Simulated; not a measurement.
A plane-wave DFT run (scalar-relativistic PAW potentials unless the input names others): input and command.

```yaml
crystal:
  lattice:
    - [3.10487797, 0.0, 0.0]
    - [-1.55243899, 2.6889032, 0.0]
    - [0.0, 0.0, 5.37081333]
  atoms:
    - { symbol: Ga, position: [0.6666666667, 0.3333333333, 0.4999503393] }
    - { symbol: Ga, position: [0.3333333333, 0.6666666667, 0.9999503393] }
    - { symbol: P, position: [0.6666666667, 0.3333333333, 0.8740496607] }
    - { symbol: P, position: [0.3333333333, 0.6666666667, 0.3740496607] }
basis:
  ecutwfc: 420
kpoints:
  mp_grid: { grid: [12, 12, 4] }
hamiltonian:
  xc: pbe
scf:
  occupations: { method: gaussian, width: 0.05 }
  max_iter: 60
output:
  forces: true
  eigenvalues: true
  stress: true
```

```bash
dft run input.yaml --threads 2 --pin off --max-ram 5120MiB --backend cpu --events-out ev --progress --plain --runs-dir out
```

Abridged log:
```
Pseudopotentials: kind: paw
Pseudopotential: Ga, paw, valence charge 13, recommended cutoff 420 eV (normal)
Pseudopotential: P, paw, valence charge 5, recommended cutoff 420 eV (normal)
Functional definition: PBE
Crystal: 4 atoms, lattice volume = 44.839 Å³
Basis set: ecut = 420 eV, 893 PW (Γ), exchange–correlation on 48×48×72 points (8 copies of the dense FFT grid, shifted against one another)
Bands: 22, of which v1, the nominal top of the filled ones, is band 18 counted from 1 (17 counted from 0)
Symmetry: 12 space group operations
Space group: P63mc (ITA 186), of the structure as read, at distance tolerance 3.6e-5 Å
k-points: 57 of 576 (time reversal used)
Initial density: superposition of atomic densities (neutral atoms: chi_scale 0, normalization atom), corrected by the library's trained network
Initial wavefunctions: pseudopotential atomic-orbital guess
Functional: x = pbe(κ = 0.804, μ = 0.21951497), c = pbe(β = 0.06672455)
SCF iter   1: F=—  HF=-9066.350923 eV  |F-HF|=—  |Δ(HF+E_count)|=         —  Δρ=4.82e-3  dr2=8.86e-3  ethr=1.77e-3  ⟨swp⟩=7.3  Hψ=7024  notcnv=0
SCF iter   2: F=—  HF=-9066.348702 eV  |F-HF|=—  |Δ(HF+E_count)|=   2.22e-3  Δρ=2.58e-3  dr2=2.81e-3  ethr=2.46e-5  ⟨swp⟩=2.5  Hψ=2694  notcnv=0  defer=2
SCF iter   3: F=—  HF=-9066.347936 eV  |F-HF|=—  |Δ(HF+E_count)|=   7.66e-4  Δρ=8.44e-4  dr2=2.09e-4  ethr=7.81e-6  ⟨swp⟩=2.4  Hψ=2195  notcnv=0  defer=2
SCF iter   4: F=—  HF=-9066.347744 eV  |F-HF|=—  |Δ(HF+E_count)|=   1.91e-4  Δρ=2.50e-4  dr2=1.96e-5  ethr=5.80e-7  ⟨swp⟩=2.0  Hψ=2273  notcnv=0  defer=2
SCF iter   5: F=—  HF=-9066.347739 eV  |F-HF|=—  |Δ(HF+E_count)|=   5.44e-6  Δρ=9.12e-5  dr2=3.39e-6  ethr=5.44e-8  ⟨swp⟩=2.0  Hψ=2262  notcnv=0  defer=2
SCF iter   6: F=—  HF=-9066.347739 eV  |F-HF|=—  |Δ(HF+E_count)|=   1.51e-7  Δρ=2.82e-5  dr2=2.81e-7  ethr=9.41e-9  ⟨swp⟩=2.9  Hψ=2306  notcnv=0  defer=2
SCF iter   7: F=-9066.347739 eV  HF=-9066.347739 eV  |F-HF|=3.25e-9  |Δ(HF+E_count)|=   5.23e-8  Δρ=4.43e-6  dr2=6.74e-9  ethr=2.78e-10  ⟨swp⟩=5.6  Hψ=5752  notcnv=0
SCF 1 converged in 7 iterations: F = -9066.347739 eV  dr2 = 6.74e-9
SCF converged after 7 iterations
Free energy (F): -9066.347739 eV
Harris-Foulkes:  -9066.347739 eV  (|F-HF|=3.25e-9)
Internal energy: -9066.347275 eV  (E = F + TS)
E sigma→0 (E₀):  -9066.347507 eV
Entropy (-TS):   -0.000464 eV (-0.116 meV/atom)
Fermi energy:    17.148181 eV
--- Forces (eV/Å), atoms counted from 1 ---
  atom   1  Ga     0.00000000     0.00000000     3.41249356
  atom   2  Ga     0.00000000     0.00000000     3.41249356
  atom   3  P      0.00000000     0.00000000    -3.41248488
  atom   4  P      0.00000000     0.00000000    -3.41248488
--- Stress (GPa, compression-positive) ---
      191.837385       0.000000       0.000000
        0.000000     191.837385       0.000000
        0.000000       0.000000     150.264154
  P = ⅓ Tr σ = 177.9796 GPa (1779.796 kbar)
```

Q: The run was meant for a cell not far from equilibrium. What should be changed?

A: The fault is a lattice far too small (lattice vectors times 0.800). Setting it back cures it. The run converged all the same, with an energy at zero smearing 3.2 eV/atom above the reference's, pressure 177.98 GPa, largest force 3.412 eV/Å, no gap on the mesh, so convergence alone doesn't show that an input is right. A reference run of the cell with lattice vectors 3.8811 0.0000 0.0000; -1.9405 3.3611 0.0000; 0.0000 0.0000 6.7135 Å and the atoms in their places converged with pressure -3.05 GPa, largest force 0.189 eV/Å, gap on the mesh 1.01 eV.

The run took 5.3 s on 2 threads of Intel(R) Xeon(R) Processor @ 2.50GHz (Skylake/Cascade Lake) (shared host), peak memory 0.38 GiB.